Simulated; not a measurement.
The structure is an experimental refinement, used without relaxation.

An input for RbLaS2 and the output that it gave: DFT, PBE, all-electron LAPW, scalar-relativistic.

```yaml
crystal:
  lattice:
    - [2.1480010534, 1.2401489864, 7.64333]
    - [-2.1480010534, 1.2401489864, 7.64333]
    - [0.0, -2.4802979728, 7.64333]
  atoms:
    - { symbol: Rb, position: [0.0, 0.0, 0.0] }
    - { symbol: La, position: [0.5, 0.5, 0.5] }
    - { symbol: S, position: [0.2337, 0.2337, 0.2337] }
    - { symbol: S, position: [0.7663, 0.7663, 0.7663] }
kpoints:
  mp_grid: { grid: [7, 7, 7] }
  band_path:
    path:
      - [0.0, 0.0, 0.0]
      - [0.5, 0.5, 0.5]
      - [0.8157827626, 0.1842172374, 0.5]
      - [0.5, -0.1842172374, 0.1842172374]
      - [0.5, 0.0, 0.0]
      - [0.0, 0.0, 0.0]
      - [0.3421086187, -0.3421086187, 0.0]
      - [0.6578913813, 0.0, 0.3421086187]
      - [0.5, 0.0, 0.5]
    npoints: 8
scf:
  occupations: { method: fermi_dirac, width: 0.01 }
hamiltonian:
  xc: pbe
  pseudopotentials: { kind: all_electron, lapw: { basis_error: 0.0005 } }
output:
  forces: true
  stress: true
  eigenvalues: true
  populations: true
  dos: { projected: true, de: 0.2, e_range: [-14, 8] }
```

What the program printed:

```
Rb: projections on atomic orbitals take those of the free atom 1s2 2s2 2p6 3s2 3p6 3d10 4s2 4p6 5s1, of charge +0.00 (hamiltonian.pseudopotentials.projection_atoms)
La: projections on atomic orbitals take those of the free atom 1s2 2s2 2p6 3s2 3p6 3d10 4s2 4p6 4d10 4f0 5s2 5p6 5d1 6s2, of charge +0.00 (hamiltonian.pseudopotentials.projection_atoms)
S: projections on atomic orbitals take those of the free atom 1s2 2s2 2p6 3s2 3p4, of charge +0.00 (hamiltonian.pseudopotentials.projection_atoms)
LAPW: plane waves up to 6.905 Å⁻¹, error target 5.0e-4 eV per atom; small_component_spin mean_spin; S in spheres of 1.352 Å, 14 of its electrons in bands, Dirac shells []; Rb in spheres of 1.566 Å, 27 of its electrons in bands, Dirac shells []; La in spheres of 1.566 Å, 29 of its electrons in bands, Dirac shells []
Engine: dft
Pseudopotentials: kind: all_electron
Pseudopotential: Rb, LAPW, valence charge 27, Koelling and Harmon's equation, gaussian nucleus
Pseudopotential: La, LAPW, valence charge 29, Koelling and Harmon's equation, gaussian nucleus
Pseudopotential: S, LAPW, valence charge 14, Koelling and Harmon's equation, gaussian nucleus
Functional definition: PBE
  parameter kappa = 0.804
  parameter beta = 0.06672455060314922
  exchange = pbe_x(kappa = kappa, mu = beta*pi^2/3)
  correlation = pbe_c(beta = beta)
Crystal: 4 atoms, lattice volume = 122.164 Å³
Basis set: ecut = 181.66238524401749 eV, 683 PW (Γ), FFT grids on a1−a3, a2−a3, a3, exchange–correlation at level 2
Bands: 51, of which v1, the nominal top of the filled ones, is band 42 counted from 1 (41 counted from 0)
Symmetry: 12 space group operations
Space group: R-3m (ITA 166), of the structure as read, at distance tolerance 5.0e-5 Å
k-points: 44 of 343
Non-local potential: Rb, projectors of the file, none
Non-local potential: La, projectors of the file, none
Non-local potential: S, projectors of the file, none
Initial density: superposition of atomic densities (chi_scale 0.1, normalization cell, long waves kept (reshape's long-wave potential 0.24 eV rms))
Initial wavefunctions: plane waves of lowest kinetic energy (no species holds an atomic orbital)
Functional: x = pbe(κ = 0.804, μ = 0.2195149727645171), c = pbe(β = 0.06672455060314922)
iter 1 solved again at ethr=3.65e-3 eV; its pass at ethr=1.00e-1 eV (dr2=3.06e0 eV) is discarded
SCF iter   1: F=—  HF=-333964.861816 eV  |F-HF|=—  |Δ(HF+E_count)|=         —  Δρ=3.12e-2  dr2=3.06e0  ethr=3.65e-3  ⟨swp⟩=2.0  Hψ=14238  notcnv=0
preconditioner: auto → Resta (q_TF=auto, 2.563 Å⁻¹)  ε∞=3.7  [insulator: Δε(μ)=3.515 eV  Ē_g=10.911 eV  σ=0.010 eV  W_gap=1.00  n_scr=36 (ndim 8)  ℏωp=17.8 eV  f_vac=0.082  D(μ)=0.00/eV (n_scr^D=0)  ε∞_Penn≈3.7]
SCF iter   2: F=—  HF=-333963.850875 eV  |F-HF|=—  |Δ(HF+E_count)|=    1.01e0  Δρ=1.31e-2  dr2=6.98e-1  ethr=3.65e-3  ⟨swp⟩=2.0  Hψ=6891  notcnv=0
SCF iter   3: F=—  HF=-333963.785914 eV  |F-HF|=—  |Δ(HF+E_count)|=   6.50e-2  Δρ=8.42e-3  dr2=2.34e-1  ethr=8.31e-4  ⟨swp⟩=2.3  Hψ=7239  notcnv=0
iter 4 solved again at ethr=2.12e-5 eV; its pass at ethr=2.79e-4 eV (dr2=1.78e-2 eV) is discarded
SCF iter   4: F=—  HF=-333963.779291 eV  |F-HF|=—  |Δ(HF+E_count)|=         —  Δρ=2.24e-3  dr2=1.78e-2  ethr=2.12e-5  ⟨swp⟩=2.0  Hψ=12028  notcnv=0
the basis was enlarged: its passes take 617.3 KiB over the memory plan, 1 of 1 planned eigensolver slots
SCF iter   5: F=—  HF=-333963.784174 eV  |F-HF|=—  |Δ(HF+E_count)|=   4.88e-3  Δρ=8.01e-4  dr2=1.11e-3  ethr=2.12e-5  ⟨swp⟩=3.0  Hψ=7809  notcnv=0
SCF iter   6: F=—  HF=-333963.785667 eV  |F-HF|=—  |Δ(HF+E_count)|=   1.49e-3  Δρ=2.80e-4  dr2=1.63e-4  ethr=1.33e-6  ⟨swp⟩=3.0  Hψ=7626  notcnv=0
SCF iter   7: F=—  HF=-333963.785951 eV  |F-HF|=—  |Δ(HF+E_count)|=   2.85e-4  Δρ=1.03e-4  dr2=2.15e-5  ethr=1.94e-7  ⟨swp⟩=3.0  Hψ=7480  notcnv=0
SCF iter   8: F=—  HF=-333963.786029 eV  |F-HF|=—  |Δ(HF+E_count)|=   7.80e-5  Δρ=2.35e-5  dr2=1.13e-6  ethr=2.56e-8  ⟨swp⟩=3.0  Hψ=7489  notcnv=0
SCF iter   9: F=—  HF=-333963.786032 eV  |F-HF|=—  |Δ(HF+E_count)|=   2.66e-6  Δρ=8.90e-6  dr2=1.92e-7  ethr=1.35e-9  ⟨swp⟩=3.0  Hψ=7439  notcnv=0
SCF iter  10: F=-333963.786032 eV  HF=-333963.786032 eV  |F-HF|=7.35e-8  |Δ(HF+E_count)|=   2.89e-7  Δρ=4.95e-6  dr2=6.67e-8  ethr=2.28e-10  ⟨swp⟩=3.0  Hψ=7332  notcnv=0
SCF 1 converged in 10 iterations: F = -333963.786032 eV  dr2 = 6.67e-8
NSCF: frozen V_eff on 65 k-points
SCF converged after 10 iterations
Free energy (F): -333963.786032 eV
Harris-Foulkes:  -333963.786032 eV  (|F-HF|=7.35e-8)
Internal energy: -333963.786032 eV  (E = F + TS)
E sigma→0 (E₀):  -333963.786032 eV
Fermi energy:    8.217092 eV
--- Per-component energies (eV) ---
  E_band       = -7799.964367
  E_kinetic    = 352060.127890
  E_xc         = -9693.656043
  E_electrostatic = -676330.257880  (all electrons and nuclei)
  E_smearing   = -0.000000  (= −TS)
  E_closure    = 0.000000  (closes the sum)
  E_atoms      = -333942.221071  (free atoms, spherical and without spin; not in F)
  Σ components = -333963.786032   (vs F -333963.786032, Δ=0.00e0)
  Basis errors (estimates in eV, not in F): energy 2.3e-4 per atom: plane waves 2.1e-4 (1.1e-4 summed), levels above the bands 2.5e-128, relativity 3.5e-8, radial functions 2.4e-5, core shells 1.0e-10; eigenvalues (radial functions only) 1.5e-6; not estimated: angular momenta, meshes, grids; target (lapw.basis_error) 5.0e-4; muffin-tin radii S 1.352 Å, Rb 1.566 Å, La 1.566 Å
--- Forces (eV/Å), atoms counted from 1 ---
  atom   1  Rb     0.00000000     0.00000000     0.00000000
  atom   2  La     0.00000000     0.00000000    -0.00000000
  atom   3  S     -0.00000000    -0.00000000    -0.08930843
  atom   4  S      0.00000000     0.00000000     0.08930843
  max |Σ_I F_I| component: 7.70e-33 eV/Å
--- Stress (GPa, compression-positive) ---
        0.699816       0.000000      -0.000000
        0.000000       0.699816      -0.000000
       -0.000000      -0.000000       0.469289
  P = ⅓ Tr σ = 0.6230 GPa (6.230 kbar)
--- Band table (eV; the first three rows and the last of 44) ---
  k-point 0: bands = ["-284.4390", "-250.7700", "-211.3149", "-211.3149", "-211.3009", "-196.2767", "-196.2767", "-184.3707", "-184.3499", "-184.3499", "-141.0494", "-141.0494", "-141.0453", "-141.0453", "-141.0453", "-141.0453", "-90.4825", "-90.4825", "-90.4715", "-90.4715", "-90.4687", "-88.3733", "-88.3648", "-88.3648", "-88.3386", "-88.3386", "-24.0405", "-18.5345", "-8.0694", "-7.6145", "-7.6145", "-3.6709", "-3.3638", "-2.5492", "-2.5492", "-2.0707", "4.7898", "5.5410", "5.5410", "6.7052", "6.8897", "6.8897", "10.5245", "10.6909", "10.6909", "10.7259", "10.7259", "10.7569", "10.9220", "11.0723", "11.1483"]
  k-point 1: bands = ["-284.4390", "-250.7700", "-211.3149", "-211.3149", "-211.3009", "-196.2767", "-196.2767", "-184.3707", "-184.3499", "-184.3499", "-141.0494", "-141.0494", "-141.0453", "-141.0453", "-141.0453", "-141.0453", "-90.4825", "-90.4825", "-90.4715", "-90.4715", "-90.4687", "-88.3733", "-88.3648", "-88.3648", "-88.3386", "-88.3386", "-24.0346", "-18.5298", "-8.0289", "-7.7461", "-7.6337", "-3.5546", "-3.3670", "-2.5697", "-2.5655", "-2.1677", "5.0006", "5.5410", "5.6252", "6.3963", "6.7523", "6.7781", "10.2665", "10.6344", "10.6793", "10.7423", "10.7873", "10.8991", "10.9833", "10.9983", "11.1823"]
  k-point 2: bands = ["-284.4390", "-250.7700", "-211.3149", "-211.3149", "-211.3009", "-196.2767", "-196.2767", "-184.3707", "-184.3499", "-184.3499", "-141.0494", "-141.0494", "-141.0453", "-141.0453", "-141.0453", "-141.0453", "-90.4825", "-90.4825", "-90.4715", "-90.4715", "-90.4687", "-88.3733", "-88.3648", "-88.3648", "-88.3386", "-88.3386", "-24.0214", "-18.5193", "-8.0311", "-7.9127", "-7.6763", "-3.5348", "-3.2414", "-2.6016", "-2.5698", "-2.3351", "5.2499", "5.5045", "5.7702", "5.9382", "6.6136", "6.7274", "10.0706", "10.5925", "10.6044", "10.7151", "10.7526", "10.7651", "10.8654", "11.0029", "11.9671"]
  k-point 43: bands = ["-284.4390", "-250.7700", "-211.3149", "-211.3149", "-211.3009", "-196.2767", "-196.2767", "-184.3707", "-184.3499", "-184.3499", "-141.0494", "-141.0494", "-141.0453", "-141.0453", "-141.0453", "-141.0453", "-90.4825", "-90.4825", "-90.4715", "-90.4715", "-90.4687", "-88.3733", "-88.3648", "-88.3648", "-88.3386", "-88.3386", "-24.0346", "-18.5299", "-8.0250", "-7.7467", "-7.6337", "-3.7689", "-3.0806", "-2.5654", "-2.5211", "-2.2936", "5.2474", "5.3505", "5.6512", "6.4396", "6.5580", "6.7286", "10.1376", "10.6363", "10.6537", "10.7532", "10.7781", "10.8483", "10.9877", "11.0188", "11.4090"]
--- Löwdin populations: 4 sites ---
  site symbol       q [e]
     0     Rb     36.2458
     1     La     56.3643
     2      S     16.6441
     3      S     16.6441
  spilling = 0.000808 (of n_electrons = 126.000000)
```

The run behind this (4 atoms in its input) took 70 s on one thread (processor not recorded). The program was a development build.
